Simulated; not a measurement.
# Band structure of Na3N

```xyz
4
Lattice="4.7250 0.0000 0.0000 0.0000 4.7250 0.0000 0.0000 0.0000 4.7250" Properties=species:S:1:pos:R:3 pbc="T T T"
Na    2.3625    0.0000    0.0000
Na    0.0000    2.3625    0.0000
Na    0.0000    0.0000    2.3625
N     0.0000    0.0000    0.0000
```

Atom numbers follow the list: Na1, Na2, Na3, N4.

The structure is an experimental refinement, used without relaxation.

These are results of DFT, PBE, all-electron LAPW, scalar-relativistic, not measurements.

Sampling and basis: a Γ-centred 7×7×7 k mesh, Fermi–Dirac smearing of 0.02 eV, basis error target 1 meV/atom, no spin polarisation.

Points in fractions of the reciprocal vectors of this cell: Γ (0, 0, 0), X (0, 0.5, 0), M (0.5, 0.5, 0), R (0.5, 0.5, 0.5). The path joins them by straight lines in the order Γ–X–M–Γ–R–X–R–M; legs that retrace an earlier one aren't tabulated. Energies are in eV from the Fermi level.

Problem. Metal or insulator at this level of theory?

Solution. No gap opens: metallic or semimetallic.

Problem. Tabulate bands 15 to 19, counted from the lowest band of the run, along the path.

Solution. 
```tsv
k (1/Å)	point	band 15	band 16	band 17	band 18	band 19
0.00	Γ	-0.76	-0.18	-0.18	-0.18	5.01
0.17		-0.92	-0.17	-0.17	0.01	4.45
0.33		-1.19	-0.14	-0.14	0.41	3.49
0.50		-1.40	-0.12	-0.12	0.95	2.56
0.66	X	-1.48	-0.11	-0.11	1.48	1.90
0.83		-1.42	-0.29	-0.10	1.73	1.87
1.00		-1.26	-0.63	-0.08	1.75	2.28
1.16		-1.08	-0.89	-0.06	1.57	2.95
1.33	M	-0.99	-0.99	-0.06	1.46	3.41
1.56		-1.07	-0.88	-0.07	1.55	2.96
1.80		-1.13	-0.61	-0.11	1.00	3.54
2.03		-0.98	-0.31	-0.16	0.25	4.43
2.27	Γ	-0.76	-0.18	-0.18	-0.18	5.01
2.56		-1.01	-0.30	-0.30	0.44	4.45
2.85		-1.02	-0.52	-0.52	1.36	3.74
3.13		-0.82	-0.67	-0.67	2.02	3.12
3.42	R	-0.72	-0.72	-0.72	2.85	2.85
3.66		-0.81	-0.71	-0.63	2.16	2.98
3.89		-1.08	-0.61	-0.42	1.83	2.73
4.13		-1.36	-0.33	-0.20	1.85	1.94
4.36	X	-1.48	-0.11	-0.11	1.48	1.90
5.30	R	-0.72	-0.72	-0.72	2.85	2.85
5.47		-0.76	-0.76	-0.63	2.34	2.94
5.63		-0.86	-0.86	-0.41	1.86	3.15
5.80		-0.95	-0.95	-0.17	1.56	3.34
5.97	M	-0.99	-0.99	-0.06	1.46	3.41
```

The run behind this (4 atoms in its input) needed 19 s on one thread (processor not recorded). The program was a development build.
